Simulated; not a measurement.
Input and command of a calculation (plane waves; scalar-relativistic PAW potentials unless the input names others):

```yaml
crystal:
  lattice:
    - [13.0, 0.0, 0.0]
    - [0.0, 13.5, 0.0]
    - [0.0, 0.0, 2.7016928733]
  atoms:
    - { symbol: Fe, position: [0.5, 0.5738722127, 0.0], spin: 2.44 }
    - { symbol: Fe, position: [0.5, 0.2891562742, 0.0], spin: 2.44 }
    - { symbol: Fe, position: [0.3448345483, 0.5760942296, 0.5], spin: 2.44 }
    - { symbol: Fe, position: [0.6551654517, 0.5760942296, 0.5], spin: 2.44 }
    - { symbol: Fe, position: [0.3448345483, 0.4239057704, 0.0], spin: 2.44 }
    - { symbol: Fe, position: [0.6551654517, 0.4239057704, 0.0], spin: 2.44 }
    - { symbol: Fe, position: [0.5, 0.7108437258, 0.5], spin: 2.44 }
    - { symbol: Fe, position: [0.5, 0.4261277873, 0.5], spin: 2.44 }
basis:
  ecutwfc: 420
kpoints:
  mp_grid: { grid: [1, 1, 8] }
hamiltonian:
  xc: pbe
  hubbard: { sites: [{ species: Fe, l: f, u_eff: 4.0 }] }
scf:
  occupations: { method: gaussian, width: 0.05 }
  max_iter: 80
output:
  forces: true
  eigenvalues: true
  stress: true
magnetization:
  spin_polarized: true
```

```bash
dft run input.yaml --threads 4 --pin off --max-ram 9216MiB --backend cpu --events-out ev --progress --plain --runs-dir out
```

Question: What will the program do with this input?

Answer: The program refuses it, because of a U on a shell that isn't there (hamiltonian.hubbard: not typed → {"sites": [{"species": "Fe", "l": "f", "u_eff": 4.0}]}). Without that key it is accepted.

Abridged log:
```
Error: inconsistent input (hamiltonian.hubbard.sites[].l, hamiltonian.hubbard.sites[].shell): the file of Fe doesn't list 4f, and it can't be added: PBE doesn't bind the shell 4f of the free atom, whose level lies at +1.09 eV. Type an atom or ion with it (hamiltonian.pseudopotentials.projection_atoms), take another file or name another shell
```